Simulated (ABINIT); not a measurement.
Crystal: TaC.

```
CELL_PARAMETERS angstrom
0.00000 2.22300 2.22300
2.22300 0.00000 2.22300
2.22300 2.22300 0.00000
ATOMIC_POSITIONS crystal
Ta 0.00000 0.00000 0.00000
C 0.50000 0.50000 0.50000
```

Base run:

| Property | Result |
| --- | --- |
| Program | ABINIT 10.8.3 (patched build) |
| Functional | PBE |
| Potentials or basis | JTH PAW PBE v2.0 |
| Cutoff | 517 eV |
| k mesh | 10 × 10 × 10 |
| Occupations | fermi-dirac, width 0.05 eV |
| Spin | no spin polarisation |
| Hubbard terms | Ta d U = 8 eV |

Its results: band gap on the k mesh none (metal or under the smearing width); pressure 29.7 GPa.

Q: The run is repeated on the same cell with these changes: hubbard terms from Ta d U = 8 eV to Ta d U = 2 eV. What comes out?

A: Band gap on the k mesh none (metal or under the smearing width); pressure 12.1 GPa.

Caveats: U without spin polarisation on a metal has little footing; the U is typed as a test and isn't derived for this compound; the pressure on the cell as given is tens of GPa (some runs).

Run times: of two timed runs behind this (inputs of 2 atoms), the shorter took 58 s of wall time and the longer 60 s, on one thread of Arm Neoverse V2. Launch command: `abinit run.abi > log 2>&1`. The hosts were shared with other jobs.
